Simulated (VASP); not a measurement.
# Si2N2O (Sinoite) (Cmc2_1) in VASP: further runs

One crystal, Si2N2O (Sinoite), is run at these levels: PBEsol; tasks: single point.

Program: VASP 6.6.1. These are calculated values, not measurements. Logs are shortened: lines on timing, memory, paths and dates and some standing lists are left out, and cuts for length are marked.

### 1 Starting point

Symmetry: Cmc2_1, No. 36, orthorhombic system. Conventional cell: a = 8.869 Å, b = 5.493 Å, c = 4.849 Å, α = 90.00°, β = 90.00°, γ = 90.00°. Si (site symmetry 1) has 1 O at 1.65 Å and 3 N at 1.67 to 1.76 Å as nearest neighbours. O (site symmetry m) is surrounded by 2 Si at 1.65 Å. Around N (site symmetry 1) lie 3 Si at 1.67 to 1.76 Å.

### 2 Single point, PBEsol

INCAR reads:

```
SYSTEM = Si2N2O
PREC = Accurate
ENCUT = 450
EDIFF = 1E-7
ISMEAR = 0
SIGMA = 0.05
LREAL = Auto
LASPH = .True.
NELM = 100
ALGO = Normal
ISIF = 2
LWAVE = .False.
LCHARG = .False.
GGA = PS
NBANDS = 35
ADDGRID = .False.
```

KPOINTS reads:

```
regular mesh
0
Gamma
  3 3 3
  0 0 0
```

POSCAR reads:

```
Si2N2O
1.0
    4.4345000000     -2.7465000000      0.0000000000
    4.4345000000      2.7465000000      0.0000000000
    0.0000000000      0.0000000000      4.8490000000
Si O N
4 2 4
Direct
    0.0278000000      0.3338000000      0.2310000000
    0.9722000000      0.6662000000      0.7310000000
    0.6662000000      0.9722000000      0.2310000000
    0.3338000000      0.0278000000      0.7310000000
    0.7875000000      0.2125000000      0.2700000000
    0.2125000000      0.7875000000      0.7700000000
    0.0913000000      0.3441000000      0.8760000000
    0.9087000000      0.6559000000      0.3760000000
    0.6559000000      0.9087000000      0.8760000000
    0.3441000000      0.0913000000      0.3760000000
```

Potentials or basis: VASP PAW PBE potentials, release 64 (Si, O, N).

Launch:

```sh
$ cat potpaw_PBE.64/Si/POTCAR potpaw_PBE.64/O/POTCAR potpaw_PBE.64/N/POTCAR > POTCAR
$ mpirun -np 1 vasp_std > vasp.out
```

OUTCAR:

```text
SYSTEM = Si2N2O
   PREC = Accurate
   ENCUT = 450
   EDIFF = 1E-7
   ISMEAR = 0
   LREAL = Auto
   LASPH = .True.
   NELM = 100
   ISIF = 2
   GGA = PS

 Found      8 irreducible k-points:

 Following reciprocal coordinates:
            Coordinates               Weight
  0.000000  0.000000  0.000000      1.000000
  0.333333 -0.000000  0.000000      4.000000
  0.333333  0.333333  0.000000      2.000000
 -0.333333  0.333333  0.000000      2.000000
  0.000000  0.000000  0.333333      2.000000
  0.333333 -0.000000  0.333333      8.000000
   k-points           NKPTS =      8   k-points in BZ     NKDIM =      8   number of bands    NBANDS=     35
   number of dos      NEDOS =    301   number of ions     NIONS =     10
   total plane-waves  NPLWV =  46656
   dimension x,y,z NGX =    36 NGY =   36 NGZ =   36
   dimension x,y,z NGXF=    72 NGYF=   72 NGZF=   72
   ions per type =               4   2   4
   NGX,Y,Z   is equivalent  to a cutoff of  11.47, 11.47, 12.34 a.u.
   NGXF,Y,Z  is equivalent  to a cutoff of  22.95, 22.95, 24.68 a.u.
 SYSTEM =  Si2N2O
   PREC   = accura    normal or accurate (medium, high low for compatibility)
   ISTART =      0    job   : 0-new  1-cont  2-samecut
   ICHARG =      2    charge: 1-file 2-atom 10-const
   ISPIN  =      1    spin polarized calculation?
   LNONCOLLINEAR =      F non collinear calculations
   LSORBIT =      F    spin-orbit coupling
   LASPH  =      T    aspherical Exc in radial PAW
   ENCUT  =  450.0 eV  33.07 Ry    5.75 a.u.   9.02  9.02  8.39*2*pi/ulx,y,z
   NELM   =    100;   NELMIN=  2; NELMDL= -5     # of ELM steps
   EDIFF  = 0.1E-06   stopping-criterion for ELM
   LREAL  =      T    real-space projection
   EDIFFG = 0.1E-05   stopping-criterion for IOM
   NSW    =      0    number of steps for IOM
   IBRION =     -1    ionic relax: 0-MD 1-quasi-New 2-CG
   NFREE  =      0    steps in history (QN), initial steepest desc. (CG)
   ISIF   =      2    stress and relaxation
   ISYM   =      2    0-nonsym 1-usesym 2-fastsym
   POTIM  = 0.5000    time-step for ionic-motion
   TEBEG  =    0.0;   TEEND  =   0.0 temperature during run
   PSTRESS=    0.0 pullay stress
   NELECT =      48.0000    total number of electrons
   NUPDOWN=      -1.0000    fix difference up-down
   EMIN   =  10.00;   EMAX   =-10.00  energy-range for DOS
   EFERMI =   0.00;   METHOD = LEGACY
   ISMEAR =     0;   SIGMA  =   0.05  broadening in eV -4-tet -1-fermi 0-gaus
   EFERMI_NEDOS =   21; number of points for ismear=-14 and -15
   IALGO  =     38    algorithm
   IMIX   =      4    mixing-type and parameters
     AMIX     =   0.40;   BMIX     =  1.00
     AMIX_MAG =   1.60;   BMIX_MAG =  1.00
  volume/ion in A,a.u.               =      11.81        79.71
  Fermi-wavevector in a.u.,A,eV,Ry     =   1.212606  2.291493 20.006192  1.470414
  Thomas-Fermi vector in A             =   2.348085
   LORBIT       =      0    0 simple, 1 ext, 2 COOP (PROOUT), +10 PAW based schemes
   GGA     = PS    functional components
   LHFCALC =     F    Hartree Fock is set to
   AEXX    =    0.0000 exact exchange contribution
   IVDW    =     0    specifies the selected vdW correction
   LEPSILON=     F    determine dielectric tensor
   LRPA    =     F    only Hartree local field effects (RPA)
 non-spin polarized calculation
 Gauss-broadening in eV      SIGMA  =   0.05
  energy-cutoff  :      450.00
  volume of cell :      118.12
 maximum number of plane-waves:      2581
   NGX = 19   NGY = 19   NGZ = 17

 number of electron      48.0000001 magnetization

 Free energy of the ion-electron system (eV)
  ---------------------------------------------------
  ext. energy  EPLUGINS =         0.00000000
  ---------------------------------------------------
  free energy    TOTEN  =       -84.82206948 eV

  energy without entropy =      -84.82206948  energy(sigma->0) =      -84.82206948

 E-fermi :   4.2755     XC(G=0): -10.0099

 val. band max:        3.9652818101   @ k =   0.0000   0.0000   0.0000
 cond. band min:       9.0639819394   @ k =   0.0000   0.0000   0.0000
 fundamental gap:      5.0987001293
 Fermi energy:         4.2755174148

 k-point     1 :       0.0000    0.0000    0.0000
  band No.  band energies     occupation
      1     -15.0658      2.00000
      2     -14.4486      2.00000
      3     -12.2880      2.00000
      4     -10.5654      2.00000
      5     -10.5305      2.00000
      6     -10.4081      2.00000
[... 27 lines left out ...]
     34      13.3749      0.00000
     35      14.0336      0.00000

 k-point     2 :       0.3333   -0.0000    0.0000
  band No.  band energies     occupation
      1     -14.8909      2.00000
      2     -14.4781      2.00000
      3     -12.2654      2.00000
      4     -11.6491      2.00000
      5     -10.2633      2.00000
      6     -10.0209      2.00000
[... 27 lines left out ...]
     34      13.5432      0.00000
     35      13.9601      0.00000

 k-point     3 :       0.3333    0.3333    0.0000
  band No.  band energies     occupation
      1     -14.7863      2.00000
      2     -14.4624      2.00000
      3     -12.8960      2.00000
      4     -10.5305      2.00000
      5     -10.5228      2.00000
      6     -10.3769      2.00000
[... 27 lines left out ...]
     34      13.7215      0.00000
     35      13.8383      0.00000

 k-point     4 :      -0.3333    0.3333    0.0000
  band No.  band energies     occupation
      1     -14.7349      2.00000
      2     -14.4747      2.00000
      3     -12.7603      2.00000
      4     -11.3894      2.00000
      5     -10.2841      2.00000
      6     -10.0604      2.00000
[... 27 lines left out ...]
     34      13.7624      0.00000
     35      13.8654      0.00000

 k-point     5 :       0.0000    0.0000    0.3333
  band No.  band energies     occupation
      1     -14.8866      2.00000
      2     -14.5762      2.00000
      3     -12.0018      2.00000
      4     -11.1310      2.00000
      5     -10.4692      2.00000
      6     -10.4508      2.00000
[... 27 lines left out ...]
     34      13.9142      0.00000
     35      14.0675      0.00000

 k-point     6 :       0.3333   -0.0000    0.3333
  band No.  band energies     occupation
      1     -14.7625      2.00000
      2     -14.5552      2.00000
      3     -11.9299      2.00000
      4     -11.3418      2.00000
      5     -10.9497      2.00000
      6     -10.4991      2.00000
[... 27 lines left out ...]
     34      13.7297      0.00000
     35      14.2765      0.00000

 [... further k-points ...]

------------------------ aborting loop because EDIFF is reached ----------------------------------------

  FORCE on cell =-STRESS in cart. coord.  units (eV):
  Direction    XX          YY          ZZ          XY          YZ          ZX
  --------------------------------------------------------------------------------------
  -------------------------------------------------------------------------------------
  Total       -0.0902715      5.5931696      0.0412943      0.0000000      0.0000000      0.0000000
  in kB       -1.2244893     75.8686099      0.5601365      0.0000000      0.0000000      0.0000000
  external PRESSURE =      25.0680857 kB  Pullay stress =       0.0000000 kB

 VOLUME and BASIS-vectors are now :
 -----------------------------------------------------------------------------
  energy-cutoff  :      450.00
  volume of cell :      118.12
      direct lattice vectors                 reciprocal lattice vectors
     4.434500000 -2.746500000  0.000000000     0.112752283 -0.182049882  0.000000000
     4.434500000  2.746500000  0.000000000     0.112752283  0.182049882  0.000000000
     0.000000000  0.000000000  4.849000000     0.000000000  0.000000000  0.206228088

 POSITION                                       TOTAL-FORCE (eV/Angst)
 -----------------------------------------------------------------------------------
      1.60352      0.84043      1.12012        -1.685612     -0.759221     -1.258492
      7.26548     -0.84043      3.54462         1.685612      0.759221     -1.258492
      7.26548      0.84043      1.12012         1.685612     -0.759221     -1.258492
      1.60352     -0.84043      3.54462        -1.685612      0.759221     -1.258492
      4.43450     -1.57924      1.30923         0.000000     -0.108141      0.135641
      4.43450      1.57924      3.73373         0.000000      0.108141      0.135641
      1.93078      0.69432      4.24772        -0.541231     -0.749089      1.190671
      6.93822     -0.69432      1.82322         0.541231      0.749089      1.190671
      6.93822      0.69432      4.24772         0.541231     -0.749089      1.190671
      1.93078     -0.69432      1.82322        -0.541231      0.749089      1.190671
 -----------------------------------------------------------------------------------
    total drift:                               -0.000001     -0.000000     -0.000601

  FREE ENERGIE OF THE ION-ELECTRON SYSTEM (eV)
  ---------------------------------------------------
  free  energy   TOTEN  =       -84.8220694783 eV

  energy  without entropy=      -84.8220694783  energy(sigma->0) =      -84.82206948
```

Wall time 26 s (1 thread of Intel Xeon Platinum 8488C (Sapphire Rapids), shared host); peak memory 0.2 GiB.

The run converged, but some of its settings lie outside the range that counts as converged, so its numbers aren't taken as properties of the crystal.

What came out:

```yaml
Free_energy: -84.8221 eV
Largest_force: 2.236 eV/Å
Band_gap_on_the_k_mesh: 5.10 eV, direct
```

Caveat: the k mesh is coarse (spacing up to 0.45 Å⁻¹), so the values aren't converged; the cutoff is under 1.25 times the usual one of these potentials, so pressure, stress and relaxed cells hold a basis-set (Pulay) error; the PAW data sets were made with another functional, which shifts forces and pressure a little.

### 3 Single point, PBEsol

INCAR, as its differences from that of step 2:

```diff
@@ -3,6 +3,6 @@
 ENCUT = 450
-EDIFF = 1E-7
+EDIFF = 0.001
 ISMEAR = 0
 SIGMA = 0.05
-LREAL = Auto
+LREAL = .False.
 LASPH = .True.
```

KPOINTS is that of step 2.

POSCAR is that of step 2.

Potentials or basis: VASP PAW PBE potentials, release 64 (Si, O, N).

Launch:

```sh
$ cat potpaw_PBE.64/Si/POTCAR potpaw_PBE.64/O/POTCAR potpaw_PBE.64/N/POTCAR > POTCAR
$ mpirun -np 1 vasp_std > vasp.out
```

OUTCAR:

```text
SYSTEM = Si2N2O
   PREC = Accurate
   ENCUT = 450
   EDIFF = 0.001
   ISMEAR = 0
   LREAL = .False.
   LASPH = .True.
   NELM = 100
   ISIF = 2
   GGA = PS

 Found      8 irreducible k-points:

 Following reciprocal coordinates:
            Coordinates               Weight
  0.000000  0.000000  0.000000      1.000000
  0.333333 -0.000000  0.000000      4.000000
  0.333333  0.333333  0.000000      2.000000
 -0.333333  0.333333  0.000000      2.000000
  0.000000  0.000000  0.333333      2.000000
  0.333333 -0.000000  0.333333      8.000000
   k-points           NKPTS =      8   k-points in BZ     NKDIM =      8   number of bands    NBANDS=     35
   number of dos      NEDOS =    301   number of ions     NIONS =     10
   total plane-waves  NPLWV =  46656
   dimension x,y,z NGX =    36 NGY =   36 NGZ =   36
   dimension x,y,z NGXF=    72 NGYF=   72 NGZF=   72
   ions per type =               4   2   4
   NGX,Y,Z   is equivalent  to a cutoff of  11.47, 11.47, 12.34 a.u.
   NGXF,Y,Z  is equivalent  to a cutoff of  22.95, 22.95, 24.68 a.u.
 SYSTEM =  Si2N2O
   PREC   = accura    normal or accurate (medium, high low for compatibility)
   ISTART =      0    job   : 0-new  1-cont  2-samecut
   ICHARG =      2    charge: 1-file 2-atom 10-const
   ISPIN  =      1    spin polarized calculation?
   LNONCOLLINEAR =      F non collinear calculations
   LSORBIT =      F    spin-orbit coupling
   LASPH  =      T    aspherical Exc in radial PAW
   ENCUT  =  450.0 eV  33.07 Ry    5.75 a.u.   9.02  9.02  8.39*2*pi/ulx,y,z
   NELM   =    100;   NELMIN=  2; NELMDL= -5     # of ELM steps
   EDIFF  = 0.1E-02   stopping-criterion for ELM
   LREAL  =      F    real-space projection
   EDIFFG = 0.1E-01   stopping-criterion for IOM
   NSW    =      0    number of steps for IOM
   IBRION =     -1    ionic relax: 0-MD 1-quasi-New 2-CG
   NFREE  =      0    steps in history (QN), initial steepest desc. (CG)
   ISIF   =      2    stress and relaxation
   ISYM   =      2    0-nonsym 1-usesym 2-fastsym
   POTIM  = 0.5000    time-step for ionic-motion
   TEBEG  =    0.0;   TEEND  =   0.0 temperature during run
   PSTRESS=    0.0 pullay stress
[... 18 lines left out ...]
   LEPSILON=     F    determine dielectric tensor
   LRPA    =     F    only Hartree local field effects (RPA)
 non-spin polarized calculation
 Gauss-broadening in eV      SIGMA  =   0.05
  energy-cutoff  :      450.00
  volume of cell :      118.12
 maximum number of plane-waves:      2581
   NGX = 19   NGY = 19   NGZ = 17

 number of electron      48.0000001 magnetization

 Free energy of the ion-electron system (eV)
  ---------------------------------------------------
  ext. energy  EPLUGINS =         0.00000000
  ---------------------------------------------------
  free energy    TOTEN  =       -84.81971168 eV

  energy without entropy =      -84.81971168  energy(sigma->0) =      -84.81971168

 E-fermi :   4.2169     XC(G=0): -10.0189

 val. band max:        3.9628088266   @ k =   0.0000   0.0000   0.0000
 cond. band min:       9.0524507844   @ k =   0.0000   0.0000   0.0000
 fundamental gap:      5.0896419578
 Fermi energy:         4.2169032498

 k-point     1 :       0.0000    0.0000    0.0000
  band No.  band energies     occupation
      1     -15.0727      2.00000
      2     -14.4568      2.00000
      3     -12.2918      2.00000
      4     -10.5672      2.00000
      5     -10.5323      2.00000
      6     -10.4099      2.00000
[... 217 lines left out ...]
     34      13.7242      0.00000
     35      14.2779      0.00000

 [... further k-points ...]

------------------------ aborting loop because EDIFF is reached ----------------------------------------

  FORCE on cell =-STRESS in cart. coord.  units (eV):
  Direction    XX          YY          ZZ          XY          YZ          ZX
  --------------------------------------------------------------------------------------
  -------------------------------------------------------------------------------------
  Total       -0.1326694      5.6276787      0.0727024      0.0000000      0.0000000      0.0000000
  in kB       -1.7995952     76.3367087      0.9861721      0.0000000      0.0000000      0.0000000
  external PRESSURE =      25.1744286 kB  Pullay stress =       0.0000000 kB

 VOLUME and BASIS-vectors are now :
 -----------------------------------------------------------------------------
  energy-cutoff  :      450.00
  volume of cell :      118.12
      direct lattice vectors                 reciprocal lattice vectors
     4.434500000 -2.746500000  0.000000000     0.112752283 -0.182049882  0.000000000
     4.434500000  2.746500000  0.000000000     0.112752283  0.182049882  0.000000000
     0.000000000  0.000000000  4.849000000     0.000000000  0.000000000  0.206228088

 POSITION                                       TOTAL-FORCE (eV/Angst)
 -----------------------------------------------------------------------------------
      1.60352      0.84043      1.12012        -1.691013     -0.758596     -1.258196
      7.26548     -0.84043      3.54462         1.691013      0.758596     -1.258196
      7.26548      0.84043      1.12012         1.691013     -0.758596     -1.258196
      1.60352     -0.84043      3.54462        -1.691013      0.758596     -1.258196
      4.43450     -1.57924      1.30923        -0.000000     -0.116354      0.133793
      4.43450      1.57924      3.73373        -0.000000      0.116354      0.133793
      1.93078      0.69432      4.24772        -0.540514     -0.749972      1.191299
      6.93822     -0.69432      1.82322         0.540514      0.749972      1.191299
      6.93822      0.69432      4.24772         0.540514     -0.749972      1.191299
      1.93078     -0.69432      1.82322        -0.540514      0.749972      1.191299
 -----------------------------------------------------------------------------------
    total drift:                               -0.000001     -0.000000     -0.006037

  FREE ENERGIE OF THE ION-ELECTRON SYSTEM (eV)
  ---------------------------------------------------
  free  energy   TOTEN  =       -84.8197116846 eV

  energy  without entropy=      -84.8197116846  energy(sigma->0) =      -84.81971168
```

Wall time 14 s (1 thread of Intel Xeon Platinum 8488C (Sapphire Rapids), shared host); peak memory 0.2 GiB.

These settings aren't checked as converged: the numbers below hold their error.

What came out:

```yaml
Free_energy: -84.8197 eV
Largest_force: 2.240 eV/Å
Band_gap_on_the_k_mesh: 5.09 eV, direct
```

Caveat: the k mesh is coarse (spacing up to 0.45 Å⁻¹), so the values aren't converged; the cutoff is under 1.25 times the usual one of these potentials, so pressure, stress and relaxed cells hold a basis-set (Pulay) error; the PAW data sets were made with another functional, which shifts forces and pressure a little.

### 4 The reference run

An earlier run on the cell as given: functional PBE; potentials or basis VASP PAW PBE potentials, release 64 (Si, O, N); cutoff 520 eV; k mesh 6 × 6 × 6; occupations fermi-dirac, width 0.05 eV; no spin polarisation.

* Pressure: 6.2 GPa
* Largest force: 2.204 eV/Å
* Band gap on the k mesh: 5.21 eV, direct
